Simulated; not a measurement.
# YRh: the crystal squeezed far

The task here is to estimate one member of a computed series from the others.

Program: an electronic-structure code. Level of theory: DFT PBE, with the methods named in each step. These are calculated values, not measurements.

## The system as given

Symmetry: Pm-3m, No. 221, cubic system. The conventional cell has a = 3.407 Å, b = 3.407 Å, c = 3.407 Å, α = 90.00°, β = 90.00°, γ = 90.00°. Around Y (site symmetry m-3m) lie 8 Rh at 2.95 Å. Rh (site symmetry m-3m) has 8 Y at 2.95 Å as nearest neighbours.

As a file:

```cif
data_structure
_symmetry_space_group_name_H-M 'P 1'
_symmetry_Int_Tables_number 1
_cell_length_a 3.4070
_cell_length_b 3.4070
_cell_length_c 3.4070
_cell_angle_alpha 90.000
_cell_angle_beta 90.000
_cell_angle_gamma 90.000
_cell_volume 39.55
loop_
_atom_site_label
_atom_site_type_symbol
_atom_site_fract_x
_atom_site_fract_y
_atom_site_fract_z
_atom_site_occupancy
Y1 Y 0.50000 0.50000 0.50000 1
Rh1 Rh 0.00000 0.00000 0.00000 1
```

Whether this phase is the stable one at these pressures isn't tested.

Atoms are numbered in the order of the input: Y1, Rh2.

The first run:

File input.yaml:

```yaml
crystal:
  lattice:
    - [3.407, 0.0, 0.0]
    - [0.0, 3.407, 0.0]
    - [0.0, 0.0, 3.407]
  atoms:
    - { symbol: "Y", position: [0.5, 0.5, 0.5] }
    - { symbol: Rh, position: [0.0, 0.0, 0.0] }
kpoints:
  mp_grid: { grid: [11, 11, 11] }
  band_path:
    path:
      - [0.0, 0.0, 0.0]
      - [0.0, 0.5, 0.0]
      - [0.5, 0.5, 0.0]
      - [0.0, 0.0, 0.0]
      - [0.5, 0.5, 0.5]
      - [0.0, 0.5, 0.0]
      - [0.5, 0.5, 0.5]
      - [0.5, 0.5, 0.0]
    npoints: 14
scf:
  occupations: { method: fermi_dirac, width: 0.05 }
hamiltonian:
  xc: pbe
  pseudopotentials: { kind: all_electron, lapw: { basis_error: 0.001 } }
output:
  forces: true
  stress: true
  eigenvalues: true
  populations: true
```

Run with:

```
$ dft run input.yaml --threads 1 --pin off --max-ram 2048MiB --backend cpu --events-out ev --progress --plain --runs-dir out
```

Among the steps run: The reference volume, LAPW; Volume scaled by 1, crystal datasets; Volume scaled by 0.85, LAPW; Volume scaled by 0.75, LAPW; Volume scaled by 0.55, LAPW; Volume scaled by 0.55, crystal datasets.

One table of the session follows, with a row left open; its other results are not shown here.

| method | volume over the first | volume (Å³/atom) | pressure (GPa) |
| --- | --- | --- | --- |
| LAPW | 1 | 19.774 | 2.66 |
| LAPW | 0.85 | ? | ? |
| LAPW | 0.75 | 14.830 | 65.42 |
| LAPW | 0.55 | 10.875 | 246.53 |
| PAW | 1 | 19.774 | 2.67 |
| PAW | 0.85 | 16.808 | 30.24 |
| PAW | 0.75 | 14.830 | 65.49 |
| PAW | 0.55 | 10.875 | 246.81 |
| crystal datasets | 1 | 19.774 | 2.66 |
| crystal datasets | 0.55 | 10.875 | 246.53 |

Q: Estimate the row for LAPW, 0.85 from the others.

As computed: volume (Å³/atom): 16.808; pressure (GPa): 30.22.

Caveats from the session: Rows by PAW come from runs of the same series that aren't printed here. Warnings in the runs' records: gradients without spin orbit, crystal datasets made.

Cost: 10 timed runs behind this (inputs of 2 atoms) took 3.7 to 26 s of wall time each (median 9.1 s), on one thread of AMD EPYC 7B13 (Zen 3). The hosts were shared, so the times are rough. The program was a development build.
